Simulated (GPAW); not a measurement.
# CdTe (F-43m) in GPAW: settings compared

One crystal, CdTe, is run at these levels: PBE, PBE+D3(BJ), PBE+D4; tasks: single point, relaxation of cell and atoms.

Program: GPAW 26.7.0. These are calculated values, not measurements. Logs are shortened: lines on timing, memory, paths and dates and some standing lists are left out, and cuts for length are marked. The log counts tension as positive stress, the text compression.

**What was measured.**

From a printed reference work, data compilation, for a bulk crystal of CdTe at 0 K: band gap 1.607 eV.

The results are compared with them further down.

## Step 1: The crystal as given

The structure is cubic, space group F-43m (No. 216). Conventional cell: a = 6.410 Å, b = 6.410 Å, c = 6.410 Å, α = 90.00°, β = 90.00°, γ = 90.00°. Te (site symmetry -43m) is surrounded by 4 Cd at 2.78 Å. Cd (site symmetry -43m) is surrounded by 4 Te at 2.78 Å.

## Step 2: Single point, PBE

run.py

```python
from ase import Atoms
from ase.dft.bandgap import bandgap
from ase.io import write
from ase.units import GPa
from gpaw import GPAW, PW

atoms = Atoms(['Te', 'Cd'],
              cell=[[0.0, 3.205, 3.205],
                    [3.205, 0.0, 3.205],
                    [3.205, 3.205, 0.0]],
              scaled_positions=[[0.75, 0.75, 0.75],
                                [0.0, 0.0, 0.0]],
              pbc=True)

calc = GPAW(mode=PW(600),
            xc='PBE',
            kpts={'size': (7, 7, 7), 'gamma': True},
            occupations={'name': 'methfessel-paxton', 'order': 0, 'width': 0.028000000000000004},
            nbands=18,
            convergence={'density': 1e-05, 'energy': 1e-05},
            maxiter=150,
            txt='gpaw.txt')
atoms.calc = calc
energy = atoms.get_potential_energy()
forces = atoms.get_forces()
stress = atoms.get_stress()
calc.write('gs.gpw')
write('result.traj', atoms)
print(f'Energy: {energy:.6f} eV')
print('Forces (eV/A):')
print(forces.round(4))
print('Stress (GPa):', (stress / GPa).round(3))
print('Fermi level:', round(calc.get_fermi_level(), 4), 'eV')
print(f'Gap: {bandgap(calc)[0]:.4f} eV, direct: {bandgap(calc, direct=True)[0]:.4f} eV')
```

Potentials or basis: GPAW PAW data sets (gpaw-data 1.2.1), pw.

Started as:

```
$ OMP_NUM_THREADS=1 python run.py
```

gpaw.txt:

```text
__  _  _
 | _ |_)|_||  |
 |__||  | ||/\| - 26.7.0

Input parameters:
  mode=PW(ecut=600.0),
  convergence={'density': 1e-05, 'energy': 1e-05},
  kpts=MonkhorstPack(size=(7, 7, 7), gamma=True),
  maxiter=150,
  nbands=18,
  occupations=Occupations(name='methfessel-paxton', order=0, width=0.028000000000000004),
  xc=XC(name='PBE')

Diagonalizing LCAO Hamiltonian
Converting LCAO to pw mode

                      Te

       Cd

Atoms  # Å, Bohr magnetons
|   | symbol |        x |        y |        z |    initial magnetic moments |
|---|--------|----------|----------|----------|-----------------------------|
| 0 |     Te | 4.807500 | 4.807500 | 4.807500 | ( 0.0000,  0.0000,  0.0000) |
| 1 |     Cd | 0.000000 | 0.000000 | 0.000000 | ( 0.0000,  0.0000,  0.0000) |

Unit cell  # Å
| periodic |        x |        y |        z |  lengths |    angles |
|----------|----------|----------|----------|----------|-----------|
|      yes | 0.000000 | 3.205000 | 3.205000 | 4.532554 | 60.000000 |
|      yes | 3.205000 | 0.000000 | 3.205000 | 4.532554 | 60.000000 |
|      yes | 3.205000 | 3.205000 | 0.000000 | 4.532554 | 60.000000 |

Number of symmetries: 24
Symmetry operations  # r_c * U_cc + t_c -> r_c
|    | kind |            matrix            |
|----|------|------------------------------|
|  0 |  E   |  1, 0, 0,  0, 1, 0,  0, 0, 1 |
|  1 |  σ   |  1, 0, 0,  0, 0, 1,  0, 1, 0 |
|  2 |  σ   |  1, 0,-1,  0, 1,-1,  0, 0,-1 |
|  3 |  C3  |  1, 0,-1,  0, 0,-1,  0, 1,-1 |
|  4 |  C3  |  1,-1, 0,  0,-1, 1,  0,-1, 0 |
|  5 |  σ   |  1,-1, 0,  0,-1, 0,  0,-1, 1 |
|  6 |  σ   |  0, 1, 0,  1, 0, 0,  0, 0, 1 |
|  7 |  C3  |  0, 1, 0,  0, 0, 1,  1, 0, 0 |
|  8 |  C2  |  0, 1,-1,  1, 0,-1,  0, 0,-1 |
|  9 |  S4  |  0, 1,-1,  0, 0,-1,  1, 0,-1 |
| 10 |  C3  |  0, 0, 1,  1, 0, 0,  0, 1, 0 |
| 11 |  σ   |  0, 0, 1,  0, 1, 0,  1, 0, 0 |
| 12 |  S4  |  0, 0,-1,  1, 0,-1,  0, 1,-1 |
| 13 |  C3  |  0, 0,-1,  0, 1,-1,  1, 0,-1 |
| 14 |  S4  |  0,-1, 1,  1,-1, 0,  0,-1, 0 |
| 15 |  C2  |  0,-1, 1,  0,-1, 0,  1,-1, 0 |
| 16 |  C3  |  0,-1, 0,  1,-1, 0,  0,-1, 1 |
| 17 |  S4  |  0,-1, 0,  0,-1, 1,  1,-1, 0 |
| 18 |  S4  | -1, 1, 0, -1, 0, 1, -1, 0, 0 |
| 19 |  C3  | -1, 1, 0, -1, 0, 0, -1, 0, 1 |
| 20 |  C3  | -1, 0, 1, -1, 1, 0, -1, 0, 0 |
| 21 |  S4  | -1, 0, 1, -1, 0, 0, -1, 1, 0 |
| 22 |  σ   | -1, 0, 0, -1, 1, 0, -1, 0, 1 |
| 23 |  C2  | -1, 0, 0, -1, 0, 1, -1, 1, 0 |

BZ-sampling:
  Number of BZ points: 343
  Number of IBZ points: 20

  Monkhorst-Pack size: [7, 7, 7]
  Monkhorst-Pack shift: [0, 0, 0]

K-points  # in reciprocal-cell coordinates
|     |                                coordinates |     weight |
|-----|--------------------------------------------|------------|
|   0 | (  0.00000000,   0.00000000,   0.00000000) | 0.00291545 |
|   1 | (  0.14285714,   0.14285714,   0.00000000) | 0.01749271 |
|   2 | (  0.14285714,   0.14285714,   0.14285714) | 0.02332362 |
|   3 | (  0.28571429,   0.14285714,   0.14285714) | 0.03498542 |
|   4 | (  0.28571429,   0.28571429,   0.00000000) | 0.01749271 |
|   5 | (  0.28571429,   0.28571429,   0.14285714) | 0.06997085 |
|   6 | (  0.28571429,   0.28571429,   0.28571429) | 0.02332362 |
|   7 | (  0.42857143,  -0.28571429,  -0.28571429) | 0.03498542 |
|   8 | (  0.42857143,   0.28571429,  -0.42857143) | 0.13994169 |
|   9 | (  0.42857143,   0.28571429,  -0.28571429) | 0.06997085 |
| ... |                                            |            |
|  19 | (  0.42857143,   0.42857143,   0.42857143) | 0.02332362 |

Plane wave coefficients: 2213
Cutoff: 600.0 eV

Spin-components: 1 (collinear spins)
Bands:           18
Projectors:      11
Spin-degeneracy: 2
Datatype:        complex128

Parallelization:
  kpt:    1
  domain: 1
  band:   1

Density:
  Valence electrons: 18.0
  Components: 1
  Grid points: [27 27 27]
  Charge: 0.0  # |e|

Potential:
  Grid points: [27 27 27]

species:
  Te:
    name:    Tellurium
    Z:       52.0
    valence: 6
    core:    46
    charge:  0.0  # [|e|]
    compensation charges:
      type: gauss
      rc: 0.36  # [Å]
      lmax: 2
    cutoffs:
      filter: 2.09  # [Å]
      core: 3.17  # [Å]
    projectors
    | kind |    occ | energy [eV] | rcut [Å] |
    |------|--------|-------------|----------|
    |   5s |  2.000 |     -15.089 |    1.180 |
    |   5p |  4.000 |      -5.955 |    1.196 |
    |    s |        |      12.123 |    1.180 |
    |    p |        |      21.256 |    1.196 |
    |    d |        |       0.000 |    1.238 |

    Using partial waves for Te as LCAO basis

  Cd:
    name:    Cadmium
    Z:       48.0
    valence: 12
    core:    36
    charge:  0.0  # [|e|]
    compensation charges:
      type: gauss
      rc: 0.38  # [Å]
      lmax: 2
    cutoffs:
      filter: 2.12  # [Å]
      core: 2.62  # [Å]
    projectors
    | kind |    occ | energy [eV] | rcut [Å] |
    |------|--------|-------------|----------|
    |   5s |  2.000 |      -5.655 |    1.191 |
    |   5p |  0.000 |      -1.186 |    1.228 |
    |   4d | 10.000 |     -11.739 |    1.164 |
    |    s |        |      21.556 |    1.191 |
    |    p |        |      26.026 |    1.228 |
    |    d |        |      15.473 |    1.164 |

    Using partial waves for Cd as LCAO basis

Reference energy: -336963.801770  # eV

eigensolver:
  PPCG
  Converge bands: occupied
  niter=2

density mixing:
  MSR1-Mixer
  Pratt-step length: 0.05
  Maximum mixing coefficient: 0.75
  Old densities: 10
  SVD Regularization: 0.005
  Good broyden scale: 1.0
  Trust region scale: 1.0
  Backstep threshold: 4.0
  History deletion threshold: 6.0
  Fourier metric: weight=20.0, sigma=0.015

occupation numbers:
  Methfessel-Paxton:
    width: 0.0280  # eV
    order: 0

poisson solver:
  ecut: 4800.0  # eV

xc functional:
  name: PBE with 2 nearest neighbor stencil

convergence criteria:
- Maximum integral of absolute [dens]ity change: 1e-05 electrons / valence electron
- Maximum [total energy] change in last 3 cyles: 1e-05 eV / valence electron
- Maximum integral of absolute [eigenst]ate change: 4e-08 eV^2 / valence electron
maximum number of iterations: 150

SCF iterations
|iter     | |      energy | eigst |  dens |
|---------|-|-------------|-------|-------|
|iter:   1| |   -5.224094 | -0.35 |       |
|iter:   2| |   -5.180484 | -2.35 | -1.25 |
|iter:   3| |   -5.012911 | -1.76 | -1.30 |
|iter:   4| |   -5.011878 | -3.30 | -1.78 |
|iter:   5| |   -5.011536 | -3.79 | -2.23 |
|iter:   6| |   -5.011576 | -5.47 | -2.93 |
|iter:   7| |   -5.011580c| -6.69 | -3.55 |
|iter:   8| |   -5.011580c| -7.82c| -4.44 |
|iter:   9| |   -5.011580c| -8.39c| -5.29c|

Converged in 9 steps
Energy contributions relative to reference atoms: (reference = -336963.801770)

Energy contributions:
  Kinetic:          22.188491
  Coulomb:         -20.046600
  Zero:              0.257853
  External:          0.000000
  Xc:               -7.411324
  Entropy:          -0.000000
  Spinorbit:         0.000000
  ----------------------------
  Free energy:      -5.011580
  Extrapolated:     -5.011580

dipole moment: (-16.516115, -16.516115, -16.516115)  # |e|*Ang

Fermi level: 4.434
Eigenvalues  # (at kpt = [0.000, 0.000, 0.000])
| band index |      eig [eV] | occ [0-2] |
|------------|---------------|-----------|
|          0 |        -7.269 |     2.000 |
|          1 |        -4.271 |     2.000 |
|          2 |        -4.271 |     2.000 |
|          3 |        -4.271 |     2.000 |
|          4 |        -3.983 |     2.000 |
|          5 |        -3.983 |     2.000 |
[... 10 lines left out ...]
|         16 |        14.187 |     0.000 |
|         17 |        14.187 |     0.000 |

Gap: 0.871 eV
Transition (v -> c):
  (s=0, k=0, n=8, [0.00, 0.00, 0.00]) -> (s=0, k=0, n=9, [0.00, 0.00, 0.00])
No difference between direct/indirect transitions

Forces  # eV/Ang
|        x |        y |        z |
|----------|----------|----------|
| -0.00000 |  0.00000 |  0.00000 |  # Te   0
| -0.00000 | -0.00000 | -0.00000 |  # Cd   1

Stress tensor  # eV/Ang^3
|         x |         y |         z |
|-----------|-----------|-----------|
| -0.023806 |  0.000000 | -0.000000 |
|  0.000000 | -0.023806 |  0.000000 |
| -0.000000 |  0.000000 | -0.023806 |

# Writing to gs.gpw (mode='')
```

Wall time 14 s (1 thread of Arm Neoverse V2, shared host); peak memory 0.17 GiB.

Results:

```
Free energy            : -5.0116 eV
Pressure               : 3.8 GPa
Band gap on the k mesh : 0.87 eV, direct
```

Caveat: spin-orbit coupling is left out, which moves the levels of the heavy elements.

## Step 3: Relaxation of cell and atoms, PBE+D3(BJ)

run.py

```python
from ase.calculators.mixing import SumCalculator
from ase.filters import FrechetCellFilter
from ase.io import read, write
from ase.optimize import LBFGS
from dftd3.ase import DFTD3
from gpaw import GPAW, PW

atoms = read('CdTe.xyz')

calc = GPAW(mode=PW(600),
            xc='PBE',
            kpts={'size': (7, 7, 7), 'gamma': True},
            occupations={'name': 'fermi-dirac', 'width': 0.05},
            nbands=18,
            convergence={'density': 1e-05, 'forces': 0.0001},
            maxiter=150,
            txt='gpaw.txt')
atoms.calc = SumCalculator([calc, DFTD3(method='pbe', damping='d3bj')])
opt = LBFGS(FrechetCellFilter(atoms), trajectory='relax.traj', logfile='-')
done = opt.run(fmax=0.05, steps=60)
calc.write('gs.gpw')
write('result.traj', atoms)
print('Converged:', done)
print('Cell:', atoms.cell.cellpar().round(4))
print('Volume:', round(atoms.get_volume(), 4))
print(atoms.get_scaled_positions().round(5))
```

CdTe.xyz

```xyz
2
Lattice="0.0000000000 3.2050000000 3.2050000000 3.2050000000 0.0000000000 3.2050000000 3.2050000000 3.2050000000 0.0000000000" Properties=species:S:1:pos:R:3 pbc="T T T"
Te     4.8075000000      4.8075000000      4.8075000000
Cd     0.0000000000      0.0000000000      0.0000000000
```

Potentials or basis: GPAW PAW data sets (gpaw-data 1.2.1), pw.

Started as:

```
$ OMP_NUM_THREADS=1 python run.py
```

Run time: 40 s. Hardware: 1 thread of Arm Neoverse V2, shared host; peak memory 0.2 GiB.

The run converged. Its results:

```
Free energy                            : -5.7365 eV
Relaxed volume                         : 34.22 Å³/atom
Relaxed cell                           : a = 4.591 Å, b = 4.591 Å, c = 4.591 Å, α = 60.00°, β = 60.00°, γ = 60.00°
Space group after relaxing (to 0.05 Å) : F-43m (No. 216)
Energy gained by relaxing              : 7.4 meV/atom
Ionic steps                            : 3
Pressure after relaxing                : 0.1 GPa
Band gap on the k mesh                 : 0.75 eV, direct
Dispersion energy per atom             : -0.339 eV
```

The path:
| step | energy change (eV) | largest force (eV/Å) | pressure (GPa) | volume (Å³) |
| --- | --- | --- | --- | --- |
| 1 | 0.0000 | 0.0000 | 1.81 | 65.84 |
| 2 | -0.0053 | 0.0000 | 1.42 | 66.37 |
| 3 | -0.0148 | 0.0000 | 0.07 | 68.44 |

Final structure:
```yaml
crystal:
  lattice:
    - [0.00000, 3.24651, 3.24651]
    - [3.24651, 0.00000, 3.24651]
    - [3.24651, 3.24651, 0.00000]
  atoms:
    - { symbol: Te, position: [0.75000, 0.75000, 0.75000] }
    - { symbol: Cd, position: [0.00000, 0.00000, 0.00000] }
```

Levels at points of the mesh, in eV from the valence-band top:
```
           k point  band 6  band 7  band 8  band 9  band 10  band 11  band 12  band 13
(0.00, 0.00, 0.00)   -7.96    0.00    0.00    0.00     0.75     4.60     4.60     4.60
```

Caveat: the real-space grid changes only in steps as the cell moves; spin-orbit coupling is left out, which moves the levels of the heavy elements. Zero-point motion and thermal expansion aren't in these numbers.

## Step 4: Relaxation of cell and atoms, PBE+D4

run.py

```python
from ase import Atoms
from ase.calculators.mixing import SumCalculator
from ase.filters import FrechetCellFilter
from ase.io import write
from ase.optimize import BFGS
from dftd4.ase import DFTD4
from gpaw import GPAW, PW

atoms = Atoms(['Te', 'Cd'],
              cell=[[0.0, 3.205, 3.205],
                    [3.205, 0.0, 3.205],
                    [3.205, 3.205, 0.0]],
              scaled_positions=[[0.75, 0.75, 0.75],
                                [0.0, 0.0, 0.0]],
              pbc=True)

calc = GPAW(mode=PW(600),
            xc='PBE',
            kpts={'size': (7, 7, 7), 'gamma': True},
            occupations={'name': 'fermi-dirac', 'width': 0.05},
            nbands=18,
            convergence={'density': 1e-05, 'forces': 0.0001},
            maxiter=150,
            txt='gpaw.txt')
atoms.calc = SumCalculator([calc, DFTD4(method='pbe')])
opt = BFGS(FrechetCellFilter(atoms), trajectory='relax.traj', logfile='-')
done = opt.run(fmax=0.05, steps=100)
calc.write('gs.gpw')
write('result.traj', atoms)
print('Converged:', done)
print('Cell:', atoms.cell.cellpar().round(4))
print('Volume:', round(atoms.get_volume(), 4))
print(atoms.get_scaled_positions().round(5))
```

Started as:

```
$ OMP_NUM_THREADS=1 python run.py
```

Wall time 74 s (1 thread of Arm Neoverse V2, shared host); peak memory 0.25 GiB.

Results (log left out):

```
Free energy                            : -5.7647 eV
Relaxed volume                         : 34.19 Å³/atom
Relaxed cell                           : a = 4.590 Å, b = 4.590 Å, c = 4.590 Å, α = 60.00°, β = 60.00°, γ = 60.00°
Space group after relaxing (to 0.05 Å) : F-43m (No. 216)
Energy gained by relaxing              : 7.2 meV/atom
Ionic steps                            : 3
Pressure after relaxing                : 0.1 GPa
Band gap on the k mesh                 : 0.76 eV, direct
Dispersion energy per atom             : -0.354 eV
```

The path:
```
step  energy change (eV)  largest force (eV/Å)  pressure (GPa)  volume (Å³)
   1              0.0000                0.0000            1.78        65.84
   2             -0.0052                0.0000            1.40        66.36
   3             -0.0144                0.0000            0.07        68.39
```

Final structure:
```xyz
2
Lattice="0.0000 3.2458 3.2458 3.2458 0.0000 3.2458 3.2458 3.2458 0.0000" Properties=species:S:1:pos:R:3 pbc="T T T"
Te    4.8687    4.8687    4.8687
Cd    0.0000    0.0000    0.0000
```

Levels at points of the mesh, in eV from the valence-band top:
| k point | band 5 | band 6 | band 7 | band 8 | band 9 | band 10 | band 11 | band 12 | band 13 | band 14 |
| --- | --- | --- | --- | --- | --- | --- | --- | --- | --- | --- |
| (0.00, 0.00, 0.00) | -7.96 | -7.96 | 0.00 | 0.00 | 0.00 | 0.76 | 4.60 | 4.60 | 4.60 | 7.46 |

Caveat: the real-space grid changes only in steps as the cell moves; spin-orbit coupling is left out, which moves the levels of the heavy elements. Expect the measured gap to be larger: semilocal functionals such as PBE lack the derivative discontinuity.

## Step 5: Overview

| task | level | cell | smearing | optimizer | fmax | max steps | convergence | gap on the mesh (eV) | pressure (GPa) | relaxed volume (Å³/atom) |
| --- | --- | --- | --- | --- | --- | --- | --- | --- | --- | --- |
| single point | PBE | as given | gaussian 0.028 eV | - | - | - | - | 0.87 | 3.8 | - |
| relaxation of cell and atoms | PBE+D3(BJ) | relaxed | fermi-dirac 0.05 eV | LBFGS | 0.05 eV/Å | 60 | density=1e-05 forces=0.0001 | 0.75 | 0.1 | 34.22 |
| relaxation of cell and atoms | PBE+D4 | relaxed | fermi-dirac 0.05 eV | BFGS | 0.05 eV/Å | 100 | density=1e-05 forces=0.0001 | 0.76 | 0.1 | 34.19 |

Alike in all rows: potentials or basis GPAW PAW data sets (gpaw-data 1.2.1), pw; no spin polarisation; k mesh 7 × 7 × 7; cutoff (eV) 600.

Caveats: spin-orbit coupling is left out, which moves the levels of the heavy elements; the real-space grid changes only in steps as the cell moves (some runs).

Absolute energies hang on the potentials; compare differences alone.

## Step 6: How close it comes

Step 2. Measured gap of CdTe: 1.607 eV (0 K; a printed reference work, data compilation). This calculation gives 0.87 eV (-0.74 eV). Spin-orbit coupling on Cd, Te is left out. The value is that of PBE, without temperature or zero-point motion. Semilocal functionals fall short of measured gaps as a rule.
